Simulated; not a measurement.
Level of theory: DFT PBEsol, scalar-relativistic, plane waves, PAW.

Plane waves to 420 eV, a k mesh through Γ of 6×6×8 on the computed 4-atom cell and Gaussian smearing (0.02 eV); no spin polarisation.

Structure with the computed forces (eV/Å) in the last three columns:

```xyz
4
Lattice="4.9661 -0.0952 0.0346 -0.0952 4.9296 -0.0018 0.0287 -0.0015 4.2018" Properties=species:S:1:pos:R:3:forces:R:3 pbc="T T T" pressure_GPa=-3.59
Ba   -0.3682    2.4446    0.9550    1.8330   -0.0880    0.5040
Ba    2.4779   -0.2087    3.1918   -0.5010    0.5990    0.2740
O     2.5968    2.5317    0.0027   -0.8870   -0.2070   -0.6440
O     0.1931    0.0653    0.0851   -0.4450   -0.3040   -0.1340
```

Stress tensor (GPa, compression positive):

```
-3.61  1.37  2.57
 1.37 -5.38 -0.97
 2.57 -0.97 -1.77
```

This form isn't the usual stable structure of the compound.

Cost: the PBEsol single point behind this (4 atoms in its input) took 26 s on one thread (processor not recorded). The program was a development build.
